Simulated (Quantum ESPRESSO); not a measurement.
LiHg under changes of volume

One of the cells (17.757 Å³/atom); the others are scaled copies at fixed shape and fractional positions:

```
Hg Li
1.0
     3.28700    0.00000    0.00000
     0.00000    3.28700    0.00000
     0.00000    0.00000    3.28700
Hg Li
1 1
Cartesian
  1.6435 1.6435 1.6435
  0.0000 0.0000 0.0000
```

- Program: Quantum ESPRESSO 7.5
- Functional: PBE
- Potentials or basis: PseudoDojo 0.4 FR PBE standard
- Cutoff: 1007 eV
- Density cutoff: 4027 eV
- k mesh: 8 × 8 × 8
- Occupations: fermi-dirac, width 0.05 eV
- Spin: spin-orbit coupling, no magnetisation

```csv
volume (Å³/atom),energy over the lowest point (meV/atom),pressure (GPa)
16.692,18.99,3.9
17.047,11.52,2.9
17.402,?,?
17.757,2.75,1.2
18.112,0.68,0.6
18.467,0.00,-0.1
18.822,0.70,-0.7
```

**Question.** What does the run at 17.402 Å³/atom give?

**Answer.** Energy over the lowest point 6.25 meV/atom; pressure 2.0 GPa.

Worked out: A Birch-Murnaghan fit of order 3 (a polynomial in V^(-2/3)) to the other rows has its minimum at 18.46 Å³/atom with B0 = V·E''(V) = 28 GPa and B' = 5.8. It gives 6.23 meV/atom at 17.402 Å³/atom, against the run's 6.25, and -dE/dV = 2.0 GPa, against 2.0.

Energies are extrapolated to zero smearing.

Time and hardware: 7 timed runs behind this (PBE single point with spin-orbit coupling; inputs of 2 atoms) took 68 to 83 s of wall time each (median 75 s), on one thread of Arm Neoverse V2. Launch command: `OMP_NUM_THREADS=1 pw.x -in pw.in > pw.out`. The hosts were shared, so the times are rough.
